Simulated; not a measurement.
## SrZrO₃ (Imma) at 2 levels of theory

One geometry, relaxed with PBE; plane waves with PAW potentials, scalar-relativistic. No spin polarisation. Gaps are the least over mesh and band path; pressure is positive in compression.

```
Sr Zr O
1.0
    -2.93228    4.11563    2.93487
     2.93228   -4.11563    2.93487
     2.93228    4.11563   -2.93487
Sr Zr O
2 2 6
Direct
  0.23873 0.48873 0.75000
  0.76127 0.51127 0.25000
  0.50000 0.00000 0.50000
  0.00000 0.00000 0.00000
  0.66738 0.91738 0.75000
  0.33262 0.08262 0.25000
  0.20466 0.50000 0.20466
  0.79534 0.00000 0.29534
  0.20466 0.00000 0.70466
  0.79534 0.50000 0.79534
```

```csv
level,cutoff (eV),k mesh,gap (eV),pressure (GPa)
PBE,420,6×6×6,3.58,0.0
```

Question: What comes out on the same cell with r2SCAN?

Answer:
```csv
level,cutoff (eV),k mesh,gap (eV),pressure (GPa)
r2SCAN,500,6×6×6,4.09,-2.8
```

It was relaxed from a Materials Project cell.

Timing: 3 of the runs behind this (inputs of 10 atoms) took 83 s to 2.7 min of wall time each, on one thread of Intel Xeon 6975P-C (Granite Rapids). The hosts were shared, so the times are rough. The program was a development build.
